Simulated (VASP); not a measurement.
Input of a VASP 6.6.1 run:

File INCAR:

```
PREC = Accurate
ENCUT = 520
EDIFF = 1E-6
ISMEAR = 0
SIGMA = 0.02
LREAL = False
LASPH = True
NELM = 60
ALGO = Normal
ISIF = 2
LWAVE = False
LCHARG = False
GGA = PS
NBANDS = 64
```

File KPOINTS:

```
Automatic mesh
0
Gamma
  6 6 6
```

POSCAR

```
SnS2
1.0
    0.0000000000      5.1783100000      5.1783100000
    5.1783100000      0.0000000000      5.1783100000
    5.1783100000      5.1783100000      0.0000000000
Sn S
4 8
Direct
    0.1250000000      0.6250000000      0.6250000000
    0.6250000000      0.1250000000      0.6250000000
    0.6250000000      0.6250000000      0.1250000000
    0.6250000000      0.6250000000      0.6250000000
    0.8700600000      0.3766500000      0.3766500000
    0.3766500000      0.8700600000      0.3766500000
    0.3766500000      0.3766500000      0.8700600000
    0.3766500000      0.3766500000      0.3766500000
    0.3799400000      0.8733500000      0.8733500000
    0.8733500000      0.3799400000      0.8733500000
    0.8733500000      0.8733500000      0.3799400000
    0.8733500000      0.8733500000      0.8733500000
```

Potentials or basis: VASP PAW PBE potentials, release 64 (Sn_d, S).

Command:

```console
$ cat potpaw_PBE.64/Sn_d/POTCAR potpaw_PBE.64/S/POTCAR > POTCAR
$ mpirun -np 1 vasp_std > vasp.out
```

Problem. Predict the largest force.

Solution. 0.004 eV/Å.

Problem. Predict the pressure.

Solution. 0.0 GPa.

Problem. What does it give for the band gap on the k mesh?

Solution. 1.07 eV, indirect (least direct gap 1.17 eV).

Forces in eV/Å, atoms in the order of the input:
```
Sn   0.000  0.000  0.000
Sn   0.000  0.000  0.000
Sn   0.000  0.000  0.000
Sn   0.000  0.000  0.000
S   -0.002  0.002  0.002
S    0.002 -0.002  0.002
S    0.002  0.002 -0.002
S   -0.002 -0.002 -0.002
S    0.002 -0.002 -0.002
S   -0.002  0.002 -0.002
S   -0.002 -0.002  0.002
S    0.002  0.002  0.002
```

Caveat: the PAW data sets were made with another functional, which shifts forces and pressure a little; spin-orbit coupling is left out, which moves the levels of the heavy elements. A k mesh can miss the band edges.

The PBEsol single point behind this (12 atoms in its input) needed 8.5 min (wall time) on one MPI rank of AMD EPYC 7R43 (Zen 3). The host was shared, so the time is rough.
